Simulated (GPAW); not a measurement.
# YSi2 (P6/mmm) in GPAW: convergence with convergence criteria

Aim: find how far convergence criteria must go before the results for YSi2 settle, at PBE. This setting moves, with any that are tied to it; all else stays.

All numbers are computed with GPAW 26.7.0; they aren't measurements. Logs are shortened: lines on timing, memory, paths and dates and some standing lists are left out, and cuts for length are marked. The log counts tension as positive stress, the text compression.

## 1. The crystal as given

Symmetry: P6/mmm, No. 191, hexagonal system. The conventional cell has a = 3.850 Å, b = 3.850 Å, c = 4.140 Å, α = 90.00°, β = 90.00°, γ = 120.00°. Around Y (site symmetry 6/mmm) lie 12 Si at 3.04 Å. Si (site symmetry -6m2) is surrounded by 3 Si at 2.22 Å.

## 2. With convergence criteria density=0.001 energy=0.01 eigenstates=0.0001

Input file run.py:

```python
from ase import Atoms
from ase.dft.bandgap import bandgap
from ase.io import write
from ase.units import GPa
from gpaw import GPAW, PW

atoms = Atoms(['Y', 'Si', 'Si'],
              cell=[[3.85, 0.0, 0.0],
                    [-1.925, 3.3341978046, 0.0],
                    [0.0, 0.0, 4.14]],
              scaled_positions=[[0.0, 0.0, 0.0],
                                [0.6666666667, 0.3333333333, 0.5],
                                [0.3333333333, 0.6666666667, 0.5]],
              pbc=True)

calc = GPAW(mode=PW(600),
            xc='PBE',
            kpts={'size': (6, 6, 5), 'gamma': True},
            occupations={'name': 'fermi-dirac', 'width': 0.05},
            nbands=21,
            convergence={'density': 0.001, 'energy': 0.01, 'eigenstates': 0.0001},
            maxiter=100,
            txt='gpaw.txt')
atoms.calc = calc
energy = atoms.get_potential_energy()
forces = atoms.get_forces()
stress = atoms.get_stress()
calc.write('gs.gpw')
write('result.traj', atoms)
print(f'Energy: {energy:.6f} eV')
print('Forces (eV/A):')
print(forces.round(4))
print('Stress (GPa):', (stress / GPa).round(3))
print('Fermi level:', round(calc.get_fermi_level(), 4), 'eV')
print(f'Gap: {bandgap(calc)[0]:.4f} eV, direct: {bandgap(calc, direct=True)[0]:.4f} eV')
```

Potentials or basis: GPAW PAW data sets (gpaw-data 1.2.1), pw.

Started as:

```bash
OMP_NUM_THREADS=1 python run.py
```

Wall time 11 s (1 thread of Arm Neoverse V1, shared host); peak memory 0.16 GiB.

Results:

```yaml
Free_energy: -16.8507 eV
Pressure: 10.9 GPa
Band_gap_on_the_k_mesh: none (metal or under the smearing width)
```

## 3. With convergence criteria default

run.py: that of step 2 with these lines changed.

```diff
@@ -20,3 +20,2 @@
             nbands=21,
-            convergence={'density': 0.001, 'energy': 0.01, 'eigenstates': 0.0001},
             maxiter=100,
```

Potentials or basis: GPAW PAW data sets (gpaw-data 1.2.1), pw.

Started as:

```bash
OMP_NUM_THREADS=1 python run.py
```

Wall time 14 s (1 thread of Arm Neoverse V1, shared host); peak memory 0.16 GiB.

It converged, with:

| Item | Value |
| --- | --- |
| Free energy | -16.8507 eV |
| Pressure | 11.0 GPa |
| Band gap on the k mesh | none (metal or under the smearing width) |

## 4. With convergence criteria density=1e-05 energy=1e-05

run.py: that of step 3 with these lines changed.

```diff
@@ -20,2 +20,3 @@
             nbands=21,
+            convergence={'density': 1e-05, 'energy': 1e-05},
             maxiter=100,
```

Started as:

```bash
OMP_NUM_THREADS=1 python run.py
```

Run time: 15 s. Hardware: 1 thread of Arm Neoverse V1, shared host; peak memory 0.16 GiB.

It converged, with:

```yaml
Free_energy: -16.8507 eV
Pressure: 11.0 GPa
Band_gap_on_the_k_mesh: none (metal or under the smearing width)
```

## 5. With convergence criteria density=1e-05 forces=0.0001

run.py: that of step 4 with these lines changed.

```diff
@@ -20,3 +20,3 @@
             nbands=21,
-            convergence={'density': 1e-05, 'energy': 1e-05},
+            convergence={'density': 1e-05, 'forces': 0.0001},
             maxiter=100,
```

Started as:

```bash
OMP_NUM_THREADS=1 python run.py
```

It took 15 s on 1 thread of Arm Neoverse V1, shared host; peak memory 0.16 GiB.

Results (log left out):

* Free energy: -16.8507 eV
* Pressure: 11.0 GPa
* Band gap on the k mesh: none (metal or under the smearing width)

## 6. With convergence criteria density=1e-06 energy=1e-06 eigenstates=1e-10

run.py: that of step 5 with these lines changed.

```diff
@@ -20,3 +20,3 @@
             nbands=21,
-            convergence={'density': 1e-05, 'forces': 0.0001},
+            convergence={'density': 1e-06, 'energy': 1e-06, 'eigenstates': 1e-10},
             maxiter=100,
```

Potentials or basis: GPAW PAW data sets (gpaw-data 1.2.1), pw.

Started as:

```bash
OMP_NUM_THREADS=1 python run.py
```

gpaw.txt:

```text
__  _  _
 | _ |_)|_||  |
 |__||  | ||/\| - 26.7.0

Input parameters:
  mode=PW(ecut=600.0),
  convergence={'density': 1e-06, 'energy': 1e-06, 'eigenstates': 1e-10},
  kpts=MonkhorstPack(size=(6, 6, 5), gamma=True),
  maxiter=100,
  nbands=21,
  occupations=Occupations(name='fermi-dirac', width=0.05),
  xc=XC(name='PBE')

Diagonalizing LCAO Hamiltonian
Converting LCAO to pw mode

         Si  Si

       Y

Atoms  # Å, Bohr magnetons
|   | symbol |         x |        y |        z |    initial magnetic moments |
|---|--------|-----------|----------|----------|-----------------------------|
| 0 |      Y |  0.000000 | 0.000000 | 0.000000 | ( 0.0000,  0.0000,  0.0000) |
| 1 |     Si |  1.925000 | 1.111399 | 2.070000 | ( 0.0000,  0.0000,  0.0000) |
| 2 |     Si | -0.000000 | 2.222799 | 2.070000 | ( 0.0000,  0.0000,  0.0000) |

Unit cell  # Å
| periodic |         x |        y |        z |  lengths |     angles |
|----------|-----------|----------|----------|----------|------------|
|      yes |  3.850000 | 0.000000 | 0.000000 | 3.850000 |  90.000000 |
|      yes | -1.925000 | 3.334198 | 0.000000 | 3.850000 |  90.000000 |
|      yes |  0.000000 | 0.000000 | 4.140000 | 4.140000 | 120.000000 |

Number of symmetries: 24
Symmetry operations  # r_c * U_cc + t_c -> r_c
|    | kind |            matrix            |
|----|------|------------------------------|
|  0 |  σ   |  1, 1, 0,  0,-1, 0,  0, 0, 1 |
|  1 |  C2  |  1, 1, 0,  0,-1, 0,  0, 0,-1 |
|  2 |  C6  |  1, 1, 0, -1, 0, 0,  0, 0, 1 |
|  3 |  S6  |  1, 1, 0, -1, 0, 0,  0, 0,-1 |
|  4 |  E   |  1, 0, 0,  0, 1, 0,  0, 0, 1 |
|  5 |  σ   |  1, 0, 0,  0, 1, 0,  0, 0,-1 |
|  6 |  σ   |  1, 0, 0, -1,-1, 0,  0, 0, 1 |
|  7 |  C2  |  1, 0, 0, -1,-1, 0,  0, 0,-1 |
|  8 |  σ   |  0, 1, 0,  1, 0, 0,  0, 0, 1 |
|  9 |  C2  |  0, 1, 0,  1, 0, 0,  0, 0,-1 |
| 10 |  C3  |  0, 1, 0, -1,-1, 0,  0, 0, 1 |
| 11 |  S3  |  0, 1, 0, -1,-1, 0,  0, 0,-1 |
| 12 |  C6  |  0,-1, 0,  1, 1, 0,  0, 0, 1 |
| 13 |  S6  |  0,-1, 0,  1, 1, 0,  0, 0,-1 |
| 14 |  σ   |  0,-1, 0, -1, 0, 0,  0, 0, 1 |
| 15 |  C2  |  0,-1, 0, -1, 0, 0,  0, 0,-1 |
| 16 |  σ   | -1, 0, 0,  1, 1, 0,  0, 0, 1 |
| 17 |  C2  | -1, 0, 0,  1, 1, 0,  0, 0,-1 |
| 18 |  C2  | -1, 0, 0,  0,-1, 0,  0, 0, 1 |
| 19 |  i   | -1, 0, 0,  0,-1, 0,  0, 0,-1 |
| 20 |  C3  | -1,-1, 0,  1, 0, 0,  0, 0, 1 |
| 21 |  S3  | -1,-1, 0,  1, 0, 0,  0, 0,-1 |
| 22 |  σ   | -1,-1, 0,  0, 1, 0,  0, 0, 1 |
| 23 |  C2  | -1,-1, 0,  0, 1, 0,  0, 0,-1 |

BZ-sampling:
  Number of BZ points: 180
  Number of IBZ points: 21

  Monkhorst-Pack size: [6, 6, 5]
  Monkhorst-Pack shift: [0.08333333333333333, 0.08333333333333333, 0.0]

K-points  # in reciprocal-cell coordinates
|     |                                coordinates |     weight |
|-----|--------------------------------------------|------------|
|   0 | (  0.00000000,   0.00000000,   0.00000000) | 0.00555556 |
|   1 | (  0.00000000,   0.00000000,   0.20000000) | 0.01111111 |
|   2 | (  0.00000000,   0.00000000,   0.40000000) | 0.01111111 |
|   3 | (  0.16666667,   0.00000000,   0.00000000) | 0.03333333 |
|   4 | (  0.16666667,   0.00000000,   0.20000000) | 0.06666667 |
|   5 | (  0.16666667,   0.00000000,   0.40000000) | 0.06666667 |
|   6 | (  0.33333333,  -0.16666667,   0.00000000) | 0.03333333 |
|   7 | (  0.33333333,  -0.16666667,   0.20000000) | 0.06666667 |
|   8 | (  0.33333333,  -0.16666667,   0.40000000) | 0.06666667 |
|   9 | (  0.33333333,   0.00000000,   0.00000000) | 0.03333333 |
| ... |                                            |            |
|  20 | (  0.50000000,   0.50000000,   0.40000000) | 0.03333333 |

Plane wave coefficients: 1793
Cutoff: 600.0 eV

Spin-components: 1 (collinear spins)
Bands:           21
Projectors:      16
Spin-degeneracy: 2
Datatype:        complex128

Parallelization:
  kpt:    1
  domain: 1
  band:   1

Density:
  Valence electrons: 19.0
  Components: 1
  Grid points: [24 24 24]
  Charge: 0.0  # |e|

Potential:
  Grid points: [24 24 24]

species:
  Y:
    name:    Yttrium
    Z:       39.0
    valence: 11
    core:    28
    charge:  0.0  # [|e|]
    compensation charges:
      type: gauss
      rc: 0.40  # [Å]
      lmax: 2
    cutoffs:
      filter: 2.39  # [Å]
      core: 1.70  # [Å]
    projectors
    | kind |    occ | energy [eV] | rcut [Å] |
    |------|--------|-------------|----------|
    |   4s |  2.000 |     -47.973 |    1.328 |
    |   5s |  2.000 |      -4.101 |    1.328 |
    |   4p |  6.000 |     -27.921 |    1.318 |
    |   5p |  0.000 |      -1.441 |    1.318 |
    |   4d |  1.000 |      -2.517 |    1.286 |
    |    d |        |      24.695 |    1.286 |

    Using partial waves for Y as LCAO basis

  Si:
    name:    Silicon
    Z:       14.0
    valence: 4
    core:    10
    charge:  0.0  # [|e|]
    compensation charges:
      type: gauss
      rc: 0.33  # [Å]
      lmax: 2
    cutoffs:
      filter: 1.86  # [Å]
      core: 2.06  # [Å]
    projectors
    | kind |    occ | energy [eV] | rcut [Å] |
    |------|--------|-------------|----------|
    |   3s |  2.000 |     -10.812 |    1.058 |
    |   3p |  2.000 |      -4.081 |    1.058 |
    |    s |        |      16.399 |    1.058 |
    |    p |        |      23.130 |    1.058 |
    |    d |        |       0.000 |    1.058 |

    Using partial waves for Si as LCAO basis

Reference energy: -107864.072433  # eV

eigensolver:
  PPCG
  Converge bands: occupied
  niter=2

density mixing:
  MSR1-Mixer
  Pratt-step length: 0.05
  Maximum mixing coefficient: 0.75
  Old densities: 10
  SVD Regularization: 0.005
  Good broyden scale: 1.0
  Trust region scale: 1.0
  Backstep threshold: 4.0
  History deletion threshold: 6.0
  Fourier metric: weight=20.0, sigma=0.015

occupation numbers:
  Fermi-Dirac:
    width: 0.0500  # eV

poisson solver:
  ecut: 4800.0  # eV

xc functional:
  name: PBE with 2 nearest neighbor stencil

convergence criteria:
- Maximum integral of absolute [dens]ity change: 1e-06 electrons / valence electron
- Maximum [total energy] change in last 3 cyles: 1e-06 eV / valence electron
- Maximum integral of absolute [eigenst]ate change: 1e-10 eV^2 / valence electron
maximum number of iterations: 100

SCF iterations
|iter     | |      energy | eigst |  dens |
|---------|-|-------------|-------|-------|
|iter:   1| |  -16.996219 | +0.11 |       |
|iter:   2| |  -16.952903 | -2.08 | -1.21 |
|iter:   3| |  -16.833202 | -1.99 | -1.24 |
|iter:   4| |  -16.842165 | -3.74 | -1.76 |
|iter:   5| |  -16.844241 | -3.89 | -2.12 |
|iter:   6| |  -16.844237 | -6.15 | -3.28 |
|iter:   7| |  -16.844238c| -7.74 | -3.75 |
|iter:   8| |  -16.844238c| -8.78 | -4.58 |
|iter:   9| |  -16.844238c|-10.15c| -5.30 |
|iter:  10| |  -16.844238c|-10.64c| -6.00 |
|iter:  11| |  -16.844238c|-11.75c| -7.00c|

Converged in 11 steps
Energy contributions relative to reference atoms: (reference = -107864.072433)

Energy contributions:
  Kinetic:          27.871405
  Coulomb:         -20.739811
  Zero:             -0.243553
  External:          0.000000
  Xc:              -23.725804
  Entropy:          -0.012950
  Spinorbit:         0.000000
  ----------------------------
  Free energy:     -16.850714
  Extrapolated:    -16.844238

dipole moment: (-7.188959, -12.451642, -15.460930)  # |e|*Ang

Fermi level: 9.687
Eigenvalues  # (at kpt = [0.000, 0.000, 0.000])
| band index |      eig [eV] | occ [0-2] |
|------------|---------------|-----------|
|          0 |       -33.032 |     2.000 |
|        ... |               |           |
|          2 |       -12.994 |     2.000 |
|          3 |       -12.994 |     2.000 |
|          4 |        -3.364 |     2.000 |
|          5 |         6.170 |     2.000 |
|          6 |         6.170 |     2.000 |
|          7 |         6.384 |     2.000 |
[... 8 lines left out ...]
|         16 |        13.872 |     0.000 |
|         17 |        15.429 |     0.000 |
|        ... |               |           |
|         20 |        21.712 |     0.000 |

No gap
No difference between direct/indirect transitions

Forces  # eV/Ang
|        x |        y |       z |
|----------|----------|---------|
| -0.00000 |  0.00000 | 0.00000 |  # Y    0
|  0.00000 |  0.00000 | 0.00000 |  # Si   1
|  0.00000 | -0.00000 | 0.00000 |  # Si   2

Stress tensor  # eV/Ang^3
|         x |         y |         z |
|-----------|-----------|-----------|
| -0.100761 |  0.000000 |  0.000000 |
|  0.000000 | -0.100761 |  0.000000 |
|  0.000000 |  0.000000 | -0.003545 |

# Writing to gs.gpw (mode='')
```

Wall time 18 s (1 thread of Arm Neoverse V1, shared host); peak memory 0.16 GiB.

Results:

| Quantity | Value |
| --- | --- |
| Free energy | -16.8507 eV |
| Pressure | 11.0 GPa |
| Band gap on the k mesh | none (metal or under the smearing width) |

## 7. Summary

```
                        convergence criteria  energy less the tightest run, at zero smearing (meV/atom)  SCF cycles  CPU time (s)  peak memory (GiB)
density=0.001 energy=0.01 eigenstates=0.0001                                                       0.00           6            11               0.16
                                     default                                                       0.00           8            14               0.16
                  density=1e-05 energy=1e-05                                                       0.00           9            15               0.16
                 density=1e-05 forces=0.0001                                                       0.00          10            15               0.16
density=1e-06 energy=1e-06 eigenstates=1e-10                                                       0.00          11            18               0.16
```

Against the tightest run, the energy stays within 1 meV/atom from density=0.001 energy=0.01 eigenstates=0.0001 on. The tightest run that finished is the yardstick and may itself not be fully converged.
